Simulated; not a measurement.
Write the native input for the program that does the following.

* Task: single point
* Functional: PBE
* Potentials or basis: built-in PAW
* Cutoff: 420 eV (not typed: the program's choice for these potentials)
* k mesh: 8 × 8 × 8
* Occupations: gaussian, width 0.02 eV
* Spin: no spin polarisation

Crystal: GeSe.

```
Se Ge
1.0
     0.00000    2.80845    2.80845
     2.80845    0.00000    2.80845
     2.80845    2.80845    0.00000
Se Ge
1 1
Direct
  0.50000 0.50000 0.50000
  0.00000 0.00000 0.00000
```

Measurements of this composition are mostly on another form, of space group No. 62.

One way to write it, as run:

input.yaml

```yaml
crystal:
  lattice:
    - [0.0, 2.8084536552, 2.8084536552]
    - [2.8084536552, 0.0, 2.8084536552]
    - [2.8084536552, 2.8084536552, 0.0]
  atoms:
    - { symbol: Se, position: [0.5, 0.5, 0.5] }
    - { symbol: Ge, position: [0.0, 0.0, 0.0] }
hamiltonian:
  xc: pbe
  pseudopotentials: { kind: paw }
kpoints:
  mp_grid: { grid: [8, 8, 8] }
scf:
  occupations: { method: gaussian, width: 0.02 }
output:
  forces: true
  stress: true
  eigenvalues: true
```

Potentials or basis: built-in PAW.

Launch:

```console
$ dft run input.yaml --threads 2 --pin off --max-ram 5632MiB --backend cpu --events-out ev --progress --plain --runs-dir out
```

It gave:

The pressure is 1.4 GPa and the band gap on the k mesh is 0.14 eV, direct.

It took 0.86 s on 2 threads of Arm Neoverse V2, with other jobs on the host, peak memory 0.31 GiB.
